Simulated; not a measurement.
**ZrO2: the effect of functional**

ZrO2:

```
CELL_PARAMETERS angstrom
0.00000 2.56193 2.56193
2.56193 0.00000 2.56193
2.56193 2.56193 0.00000
ATOMIC_POSITIONS crystal
Zr 0.00000 0.00000 0.00000
O 0.75000 0.75000 0.75000
O 0.25000 0.25000 0.25000
```

Measurements of this composition are mostly on another form, of space group No. 14.

The cell isn't the ideal one: volume scaled by 1.02.

Alike in all runs:

- Program: an electronic-structure code
- Task: single point
- Potentials or basis: all-electron LAPW, scalar-relativistic
- Basis error allowed: 0.002 eV/atom
- k mesh: 9 × 9 × 9
- Occupations: fermi-dirac, width 0.05 eV
- Spin: no spin polarisation

```tsv
functional	cutoff	gap on the mesh (eV)	pressure (GPa)
LDA	285 eV (chosen from the basis error)	?	?
PBEsol	286 eV (chosen from the basis error)	3.28	-8.3
r2SCAN	286 eV (chosen from the basis error)	3.87	-5.1
```

Task: What does the run with functional LDA give?

Result: gap on the mesh 3.24 eV; pressure -13.8 GPa.

Caveats: an odd mesh through Γ misses points on the zone boundary, where band edges often lie.

Wall time of the runs with 3 atoms in the input: PBEsol single point, 6.1 s; LDA single point, 6.2 s; r2SCAN single point, 8.2 s. They ran on 2 threads of Arm Neoverse V1. This isn't a like-for-like benchmark. The hosts were shared, so the times are rough. The program was a development build.
